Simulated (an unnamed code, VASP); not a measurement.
YN: VASP beside the unnamed code

Contents of POSCAR:

```
YN
1.0
    0.0000000000      2.6479930000      2.8598324400
    2.6479930000      0.0000000000      2.8598324400
    2.6479930000      2.6479930000      0.0000000000
Y N
1 1
Direct
    0.0000000000      0.0000000000      0.0000000000
    0.7500000000      0.7500000000      0.7500000000
```

The input INCAR.step1:

```
SYSTEM = YN
PREC = Accurate ; ENCUT = 520
ISMEAR = 0 ; SIGMA = 0.05
LREAL = .False. ; LASPH = .True.
NELM = 100 ; NBANDS = 15
GGA = PE ; ALGO = Normal
EDIFF = 1E-4 ; LWAVE = .True.
LCHARG = .False.
```

File INCAR.step2:

```
SYSTEM = YN
PREC = Accurate ; ENCUT = 520
EDIFF = 1E-7 ; ISMEAR = 0
SIGMA = 0.05 ; LREAL = .False.
LASPH = .True. ; NELM = 100
ALGO = Normal ; ISIF = 2
LWAVE = .False. ; LCHARG = .False.
METAGGA = R2SCAN ; LMIXTAU = .True.
NBANDS = 15 ; ISTART = 1
```

KPOINTS

```
Automatic mesh
0
Gamma
  10 10 10
  0 0 0
```

Input for the unnamed code:

```yaml
crystal:
  lattice:
    - [0.0, 2.647993, 2.85983244]
    - [2.647993, 0.0, 2.85983244]
    - [2.647993, 2.647993, 0.0]
  atoms:
    - { symbol: "Y", position: [0.0, 0.0, 0.0] }
    - { symbol: "N", position: [0.75, 0.75, 0.75] }
basis:
  ecutwfc: 500
kpoints:
  mp_grid: { grid: [10, 10, 10] }
hamiltonian:
  xc: r2scan
scf:
  occupations: { method: gaussian, width: 0.05 }
output:
  forces: true
  stress: true
  eigenvalues: true
```

Change from the starting cell: strain +0.000 along x and y, +0.080 along z, atoms carried along.

Alike in both runs: task single point; functional r2SCAN; k mesh 10 × 10 × 10; occupations gaussian, width 0.05 eV; no spin polarisation.

```csv
,VASP,unnamed code
version,VASP 6.6.1,unnamed code
potentials or method,"VASP PAW PBE potentials, release 64 (Y_sv, N)","scalar-relativistic, plane waves, PAW"
plane-wave cutoff (eV),520,500
valence electrons in the cell,16,16
```

The unnamed code gave:

```
gap on the k mesh at the Fermi level (eV)       : 2.16
least direct gap on the mesh (eV)               : 2.29
pressure (GPa)                                  : -9.5
largest component of the traceless stress (GPa) : 3.13
```

**Question.** Estimate VASP's values.

**Answer.** gap on the k mesh at the Fermi level (eV): 2.17; least direct gap on the mesh (eV): 2.29; pressure (GPa): -9.5; largest component of the traceless stress (GPa): 3.12.

With one functional, cell and mesh, what is left measures potentials, basis and numerics.

Caveats: the PAW data sets were made with another functional, which shifts forces and pressure a little (VASP). A k mesh can miss the band edges.

Run times:

- unnamed code: 4.1 s of wall time on 1 thread (processor not recorded), started by `dft run input.yaml --threads 1 --pin off --max-ram 1228MiB --backend cpu --events-out ev --progress --plain --runs-dir out`.

Each run was timed once on a shared host, so it is rough. A time includes anything else that the run computed. The unnamed code was a development build.
